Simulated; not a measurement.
# FeGe2 (I4/mcm): a series of runs

The runs below take FeGe2 through single point, relaxation of cell and atoms, with PBE.

Program: an electronic-structure code. These are calculated values, not measurements. Logs are shortened: lines on timing, memory, paths and dates and some standing lists are left out, and cuts for length are marked.

### 1 Starting point

It takes space group I4/mcm (No. 140, tetragonal). Conventional cell: a = 5.919 Å, b = 5.919 Å, c = 4.903 Å, α = 90.00°, β = 90.00°, γ = 90.00°. Around Ge (site symmetry m2m) lie 4 Fe at 2.55 Å and 3 Ge at 2.59 to 2.92 Å. Fe (site symmetry 422) has 2 Fe at 2.45 Å and 8 Ge at 2.55 Å as nearest neighbours.

The cell is a database's computed one.

### 2 Single point, PBE, collinear spin, ferromagnetic start (strained by +2 %)

File input.yaml:

```yaml
crystal:
  lattice:
    - [-2.929960998, 2.929960998, 2.45140301]
    - [2.929960998, -2.929960998, 2.45140301]
    - [2.9891521292, 2.9891521292, -2.45140301]
  atoms:
    - { symbol: Ge, position: [0.84510739, 0.34510739, 0.19021478] }
    - { symbol: Ge, position: [0.65489261, 0.84510739, 0.5] }
    - { symbol: Ge, position: [0.34510739, 0.15489261, 0.5] }
    - { symbol: Ge, position: [0.15489261, 0.65489261, 0.80978522] }
    - { symbol: Fe, position: [0.25, 0.25, 0.0], spin: 3.0 }
    - { symbol: Fe, position: [0.75, 0.75, 0.0], spin: 3.0 }
hamiltonian:
  xc: pbe
  pseudopotentials: { kind: paw }
magnetization:
  spin_polarized: true
kpoints:
  mp_grid: { grid: [5, 5, 5] }
scf:
  occupations: { method: fermi_dirac, width: 0.05 }
output:
  forces: true
  stress: true
  eigenvalues: true
```

Potentials or basis: built-in PAW.

Started as:

```sh
$ dft run input.yaml --threads 2 --pin off --max-ram 5632MiB --backend cpu --events-out ev --progress --plain --runs-dir out
```

What it wrote:

```text
Warning: RAYON_NUM_THREADS=2 ignored (pool sized by the plan → 2); use --threads N
Engine: dft, x86_64-unknown-linux-gnu
Pseudopotentials: kind: paw
Pseudopotential: Ge, paw, valence charge 14, recommended cutoff 420 eV (normal), Ge.paw
Pseudopotential: Fe, paw, valence charge 16, recommended cutoff 420 eV (normal), Fe.paw
Functional definition: PBE
  parameter kappa = 0.804
  parameter beta = 0.06672455060314922
  exchange = pbe_x(kappa = kappa, mu = beta*pi^2/3)
  correlation = pbe_c(beta = beta)
Crystal: 6 atoms, lattice volume = 85.879 Å³
Basis set: ecut = 420 eV, 1667 PW (Γ), exchange–correlation on 72×72×72 points (8 copies of the dense FFT grid, shifted against one another)
Bands: 57, of which v1, the nominal top of the filled ones, is band 44 counted from 1 (43 counted from 0)
Symmetry: 8 space group operations
Space group: Fmmm (ITA 69), of the structure as read, at distance tolerance 4.4e-5 Å
Magnetic group: BNS 69.521 (UNI 619), of the structure as read, at distance tolerance 4.4e-5 Å
k-points: 27 of 125
Non-local potential: Ge, projectors of the file, l = 0: 2, l = 1: 2, l = 2: 3, l = 3: 1
Non-local potential: Fe, projectors of the file, l = 0: 3, l = 1: 2, l = 2: 3, l = 3: 1
PAW form: soft (Blöchl's): semilocal exchange-correlation on the pseudo side does not see the compensation charge
PAW one-centre angular grid: Ge, 590 points (default); XC on 64 Gauss nodes
PAW one-centre angular grid: Fe, 590 points (default); XC on 64 Gauss nodes
Initial density: superposition of atomic densities (chi_scale 0.1, normalization cell)
Starting moments: Σ|m| = 6 μB on 2 of 6 sites
Initial wavefunctions: pseudopotential atomic-orbital guess
Functional: x = pbe(κ = 0.804, μ = 0.2195149727645171), c = pbe(β = 0.06672455060314922)
iter 1 solved again at ethr=1.97e-3 eV; its pass at ethr=3.10e-3 eV (dr2=1.74e0 eV) is discarded
SCF iter   1: F=—  HF=-26139.902289 eV  |F-HF|=—  |Δ(HF+E_count)|=         —  Δρ=8.22e-2 (↑8.22e-2 ↓5.91e-2)  dr2=1.75e0  dr2_m=3.56e0  M=2.979 μB ∫|m|=3.706 μB  β_m=0.30  ethr=1.97e-3  ⟨swp⟩=1.4  Hψ=13290  notcnv=0
Mixer restart at iter 1: flushing history
preconditioner: auto → Kerker (q_TF=auto, 2.739 Å⁻¹)  [metal: Δε(μ)=0.016 eV  Ē_g=19.340 eV  σ=0.050 eV  W_gap=0.08  n_scr=34 (ndim 8)  ℏωp=34.0 eV  f_vac=0.000  D(μ)=3.28/eV (n_scr^D=18)]
spin=Collinear: Kerker preconditioning applied to the charge; magnetization (m = ρ↑ − ρ↓) channel mixes plain (no charge-response kernel on spin).
SCF iter   2: F=—  HF=-26139.794060 eV  |F-HF|=—  |Δ(HF+E_count)|=   1.08e-1  Δρ=5.65e-2 (↑4.77e-2 ↓5.65e-2)  dr2=1.70e0  dr2_m=1.95e0  M=2.840 μB ∫|m|=3.610 μB  β_m=0.65  ethr=1.97e-3  ⟨swp⟩=2.0  Hψ=3767  notcnv=0
SCF iter   3: F=—  HF=-26141.627284 eV  |F-HF|=—  |Δ(HF+E_count)|=    1.83e0  Δρ=3.21e-2 (↑3.21e-2 ↓2.36e-2)  dr2=7.92e-1  dr2_m=5.00e-1  M=2.419 μB ∫|m|=3.128 μB  β_m=0.82  ethr=1.94e-3  ⟨swp⟩=3.1  Hψ=5811  notcnv=0  defer=88
SCF iter   4: F=—  HF=-26141.250858 eV  |F-HF|=—  |Δ(HF+E_count)|=   3.76e-1  Δρ=9.55e-3 (↑9.55e-3 ↓5.57e-3)  dr2=3.26e-1  dr2_m=5.93e-3  M=2.222 μB ∫|m|=2.847 μB  β_m=0.78  ethr=9.00e-4  ⟨swp⟩=2.6  Hψ=5529  notcnv=0  defer=187
SCF iter   5: F=—  HF=-26141.223628 eV  |F-HF|=—  |Δ(HF+E_count)|=   2.72e-2  Δρ=1.10e-2 (↑5.56e-3 ↓1.10e-2)  dr2=1.86e-1  dr2_m=6.88e-3  M=2.276 μB ∫|m|=2.886 μB  β_m=0.89  ethr=3.71e-4  ⟨swp⟩=3.1  Hψ=6047  notcnv=0  defer=179
SCF iter   6: F=—  HF=-26141.279081 eV  |F-HF|=—  |Δ(HF+E_count)|=   5.55e-2  Δρ=7.49e-3 (↑3.70e-3 ↓7.49e-3)  dr2=8.83e-2  dr2_m=3.33e-3  M=2.335 μB ∫|m|=2.965 μB  β_m=0.95  ethr=2.11e-4  ⟨swp⟩=3.0  Hψ=5864  notcnv=0  defer=173
SCF iter   7: F=—  HF=-26141.287010 eV  |F-HF|=—  |Δ(HF+E_count)|=   7.93e-3  Δρ=2.54e-3 (↑2.54e-3 ↓1.17e-3)  dr2=1.23e-2  dr2_m=4.33e-4  M=2.402 μB ∫|m|=3.056 μB  β_m=0.97  ethr=1.00e-4  ⟨swp⟩=2.5  Hψ=5907  notcnv=0  defer=171
SCF iter   8: F=—  HF=-26141.285620 eV  |F-HF|=—  |Δ(HF+E_count)|=   1.39e-3  Δρ=1.47e-3 (↑1.47e-3 ↓3.14e-4)  dr2=2.86e-3  dr2_m=2.99e-4  M=2.419 μB ∫|m|=3.071 μB  β_m=0.99  ethr=1.40e-5  ⟨swp⟩=1.0  Hψ=3519  notcnv=0  defer=171
SCF iter   9: F=—  HF=-26141.285221 eV  |F-HF|=—  |Δ(HF+E_count)|=   3.99e-4  Δρ=5.51e-4 (↑5.51e-4 ↓3.53e-4)  dr2=7.84e-4  dr2_m=8.58e-6  M=2.432 μB ∫|m|=3.087 μB  β_m=0.99  ethr=3.25e-6  ⟨swp⟩=1.0  Hψ=3078  notcnv=0  defer=171
SCF iter  10: F=—  HF=-26141.285124 eV  |F-HF|=—  |Δ(HF+E_count)|=   9.66e-5  Δρ=1.09e-4 (↑1.09e-4 ↓1.60e-5)  dr2=1.17e-5  dr2_m=2.10e-6  M=2.435 μB ∫|m|=3.090 μB  β_m=0.99  ethr=8.91e-7  ⟨swp⟩=2.0  Hψ=3329  notcnv=0  defer=171
SCF iter  11: F=—  HF=-26141.285122 eV  |F-HF|=—  |Δ(HF+E_count)|=   2.27e-6  Δρ=2.02e-5 (↑1.34e-5 ↓2.02e-5)  dr2=2.02e-7  dr2_m=1.85e-7  M=2.436 μB ∫|m|=3.091 μB  β_m=0.82  ethr=1.33e-8  ⟨swp⟩=2.9  Hψ=5660  notcnv=0  defer=173
SCF iter  12: F=—  HF=-26141.285122 eV  |F-HF|=—  |Δ(HF+E_count)|=   1.36e-7  Δρ=8.88e-6 (↑4.87e-6 ↓8.88e-6)  dr2=1.80e-7  dr2_m=4.28e-9  M=2.436 μB ∫|m|=3.091 μB  β_m=0.86  ethr=2.30e-10  ⟨swp⟩=2.0  Hψ=4947  notcnv=0  defer=173
SCF iter  13: F=—  HF=-26141.285122 eV  |F-HF|=—  |Δ(HF+E_count)|=   6.25e-9  Δρ=1.28e-6 (↑8.91e-7 ↓1.28e-6)  dr2=3.51e-9  dr2_m=7.60e-11  M=2.436 μB ∫|m|=3.091 μB  β_m=0.93  ethr=2.05e-10  ⟨swp⟩=2.0  Hψ=3493  notcnv=0  defer=173
SCF iter  14: F=-26141.285122 eV  HF=-26141.285122 eV  |F-HF|=6.91e-11  |Δ(HF+E_count)|=  5.49e-10  Δρ=2.53e-7 (↑1.70e-7 ↓2.53e-7)  dr2=1.15e-10  dr2_m=3.96e-12  M=2.436 μB ∫|m|=3.091 μB  ethr=3.99e-12  ⟨swp⟩=6.4  Hψ=9774  notcnv=0
SCF 1 converged in 14 iterations: F = -26141.285122 eV  dr2 = 1.15e-10
SCF converged after 14 iterations
Magnetization: 2.4363 μB (45.2181 up, 42.7819 down)
Absolute magnetization: 3.0931 μB (∫|ρ↑−ρ↓|, with the PAW one-centre terms)
Spin contamination: 0.1212 ħ² per cell (⟨S²⟩ above its minimum at these occupations)
Per-site moments (μB) at R_I (Å): [(-0.041841572604776105, 1.0469091058911628), (-0.04253040149937333, 1.0589890736698353), (-0.04253040149937356, 1.0589890736698353), (-0.04184157260477558, 1.0469091058911626), (1.3562444705203718, 1.011203741625), (1.356244470520372, 1.011203741625)]
Free energy (F): -26141.285122 eV
Harris-Foulkes:  -26141.285122 eV  (|F-HF|=6.91e-11)
Internal energy: -26141.256938 eV  (E = F + TS)
E sigma→0 (E₀):  -26141.271030 eV
Entropy (-TS):   -0.028184 eV (-4.697 meV/atom)
Fermi energy:    15.193172 eV
--- Per-component energies (eV) ---
  E_band       = -770.808483
  E_kinetic    = 1156.850530
  E_local      = -12702.430288  (includes V_loc(G=0)·N_el)
  E_nonlocal   = 2106.392523
  E_hartree    = 5540.163036
  E_xc         = -542.172338
  E_vxc        = -567.762795  (∫ρ·V_xc dr)
  E_paw        = -10809.318792  (= ΣΔE_a)
  E_vpaw       = -1844.188199  (= ΣTr[D̂ρ^β])
  E_aug_tail   = 0.002622  (compensation charges beyond the density's cutoff)
  E_ewald      = -10890.744229
  E_smearing   = -0.028184  (= −TS)
  E_closure    = 0.000000  (closes the sum)
  Σ components = -26141.285122   (vs F -26141.285122, Δ=0.00e0)
--- Forces (eV/Å), atoms counted from 1 ---
  atom   1  Ge    -0.09531782    -0.09531782     0.00000000
  atom   2  Ge    -0.18693833     0.18693833     0.00000000
  atom   3  Ge     0.18693833    -0.18693833     0.00000000
  atom   4  Ge     0.09531782     0.09531782     0.00000000
  atom   5  Fe    -0.00000000     0.00000000     0.00000000
  atom   6  Fe     0.00000000     0.00000000     0.00000000
  max |Σ_I F_I| component: 1.39e-17 eV/Å
--- Stress (GPa, compression-positive) ---
        0.120199      -1.938404      -0.000000
       -1.938404       0.120199      -0.000000
        0.000000       0.000000       1.967654
  P = ⅓ Tr σ = 0.7360 GPa (7.360 kbar)
--- Band table (eV; the first three rows and the last of 54) ---
  k-point 0 ↑: bands = ["-72.5112", "-72.4748", "-38.9661", "-38.6708", "-38.4778", "-38.4647", "-38.4454", "-38.4323", "-9.6289", "-9.5941", "-9.5790", "-9.5731", "-9.5703", "-9.5662", "-9.5598", "-9.5420", "-9.5389", "-9.5158", "-9.4996", "-9.4979", "-9.4850", "-9.4807", "-9.4792", "-9.4775", "-9.4760", "-9.4518", "-9.4337", "-9.4236", "1.6170", "7.7080", "8.6111", "8.7756", "10.8232", "10.9865", "11.1339", "11.1767", "11.7902", "12.4532", "12.7254", "12.7482", "12.9136", "13.2654", "13.6795", "13.9349", "14.0574", "14.0656", "15.2079", "15.3487", "15.5462", "15.6444", "19.5379", "20.4400", "20.4795", "20.4853", "22.0510", "23.5566", "26.1127"]
  k-point 1 ↑: bands = ["-72.5112", "-72.4748", "-38.9661", "-38.6708", "-38.4780", "-38.4646", "-38.4453", "-38.4323", "-9.6286", "-9.6018", "-9.5968", "-9.5709", "-9.5676", "-9.5582", "-9.5556", "-9.5430", "-9.5383", "-9.5233", "-9.4978", "-9.4904", "-9.4852", "-9.4825", "-9.4766", "-9.4725", "-9.4702", "-9.4601", "-9.4292", "-9.4226", "1.9440", "6.6807", "8.0754", "8.8990", "10.3954", "11.0303", "11.3143", "11.8222", "11.8765", "11.9871", "12.4270", "12.6454", "13.0341", "13.5007", "13.7439", "14.0261", "14.0605", "15.0734", "15.3526", "16.2530", "16.3488", "16.3497", "18.3574", "19.1330", "19.8715", "22.5058", "22.9011", "23.0240", "25.1308"]
  k-point 2 ↑: bands = ["-72.5112", "-72.4748", "-38.9662", "-38.6708", "-38.4784", "-38.4646", "-38.4452", "-38.4323", "-9.6281", "-9.6127", "-9.6093", "-9.5718", "-9.5642", "-9.5562", "-9.5497", "-9.5432", "-9.5325", "-9.5288", "-9.5125", "-9.4925", "-9.4923", "-9.4733", "-9.4649", "-9.4646", "-9.4642", "-9.4547", "-9.4334", "-9.4200", "2.8536", "4.8043", "7.6642", "9.1504", "10.8496", "11.0476", "11.1240", "11.1303", "11.5337", "12.0514", "12.7754", "12.9385", "13.0551", "13.2325", "13.7407", "13.9794", "14.0637", "16.0999", "16.1967", "16.2433", "17.6973", "18.3479", "19.1415", "19.8530", "20.3469", "20.9684", "21.1005", "21.5798", "24.6492"]
  k-point 26 ↓: bands = ["-70.9463", "-70.9083", "-37.2024", "-37.0695", "-37.0685", "-37.0344", "-37.0337", "-36.8838", "-9.6606", "-9.6469", "-9.6143", "-9.5841", "-9.5637", "-9.5558", "-9.5502", "-9.5418", "-9.5342", "-9.5198", "-9.5111", "-9.5085", "-9.4945", "-9.4891", "-9.4783", "-9.4727", "-9.4714", "-9.4676", "-9.4518", "-9.4330", "4.0675", "5.6049", "6.1576", "7.0410", "8.9600", "9.0312", "11.6756", "12.0722", "13.0765", "13.1150", "13.8162", "14.4822", "14.5058", "15.4761", "15.6344", "15.7593", "15.8153", "16.1628", "17.0856", "18.0465", "19.0566", "19.4624", "19.7552", "19.8585", "20.5890", "21.4298", "22.7117", "24.0190", "24.2580"]
```

It took 17 s on 2 threads of Intel Xeon at 2.70GHz, shared host; peak memory 0.57 GiB.

Results:

| Quantity | Value |
| --- | --- |
| Free energy | -26141.2851 eV |
| Pressure | 0.7 GPa |
| Largest force | 0.264 eV/Å |
| Band gap on the k mesh | none (metal or under the smearing width) |
| Net moment | 2.44 μB per cell |
| Absolute moment | 3.09 μB per cell |
| Site moments | Ge -0.04; Fe +1.36 μB |

Forces on the atoms (eV/Å):
```
Ge  -0.095 -0.095  0.000
Ge  -0.187  0.187  0.000
Ge   0.187 -0.187  0.000
Ge   0.095  0.095  0.000
Fe   0.000  0.000  0.000
Fe   0.000  0.000  0.000
```

Stress tensor (GPa, compression positive):
```
 0.12 -1.94  0.00
-1.94  0.12  0.00
 0.00  0.00  1.97
```

Levels at points of the mesh, in eV from the Fermi level:
Spin up:
```tsv
k point	band 41	band 42	band 43	band 44	band 45	band 46	band 47	band 48	band 49	band 50
(0.00, 0.00, 0.00)	-2.28	-1.93	-1.51	-1.26	-1.14	-1.13	0.01	0.16	0.35	0.45
```
Spin down:
```tsv
k point	band 41	band 42	band 43	band 44	band 45	band 46
(0.00, 0.00, 0.00)	-1.91	-1.84	-0.54	-0.40	0.71	0.73
```

### 3 Single point, PBE, collinear spin, ferromagnetic start (strained by +4 %)

Changes to input.yaml since step 2:

```diff
@@ -2,5 +2,5 @@
   lattice:
-    - [-2.929960998, 2.929960998, 2.45140301]
-    - [2.929960998, -2.929960998, 2.45140301]
-    - [2.9891521292, 2.9891521292, -2.45140301]
+    - [-2.9003654323, 2.9003654323, 2.45140301]
+    - [2.9003654323, -2.9003654323, 2.45140301]
+    - [3.0187476949, 3.0187476949, -2.45140301]
   atoms:
```

Potentials or basis: built-in PAW.

Started as:

```sh
$ dft run input.yaml --threads 2 --pin off --max-ram 5632MiB --backend cpu --events-out ev --progress --plain --runs-dir out
```

Run time: 19 s. Hardware: 2 threads of Intel Xeon at 2.70GHz, shared host; peak memory 0.56 GiB.

It converged, with:

* Free energy: -26141.2538 eV
* Pressure: 1.0 GPa
* Largest force: 0.341 eV/Å
* Band gap on the k mesh: none (metal or under the smearing width)
* Net moment: 2.46 μB per cell
* Absolute moment: 3.09 μB per cell
* Site moments: Ge -0.04; Fe +1.36 μB

Forces on the atoms (eV/Å):
```
Ge  -0.054 -0.054  0.000
Ge  -0.241  0.241  0.000
Ge   0.241 -0.241  0.000
Ge   0.054  0.054  0.000
Fe   0.000  0.000  0.000
Fe   0.000  0.000  0.000
```

Stress tensor (GPa, compression positive):
```
 0.41 -3.91  0.00
-3.91  0.41  0.00
 0.00  0.00  2.16
```

Levels at points of the mesh, in eV from the Fermi level:
Spin up:
```tsv
k point	band 43	band 44	band 45	band 46	band 47	band 48
(0.00, 0.00, 0.00)	-1.51	-1.25	-1.14	-1.12	-0.05	0.23
```
Spin down:
| k point | band 39 | band 40 | band 41 | band 42 | band 43 | band 44 | band 45 | band 46 | band 47 | band 48 |
| --- | --- | --- | --- | --- | --- | --- | --- | --- | --- | --- |
| (0.00, 0.00, 0.00) | -2.44 | -2.11 | -1.85 | -1.83 | -0.54 | -0.38 | 0.71 | 0.75 | 1.06 | 1.17 |

(Part 1 of 2 ends here.)
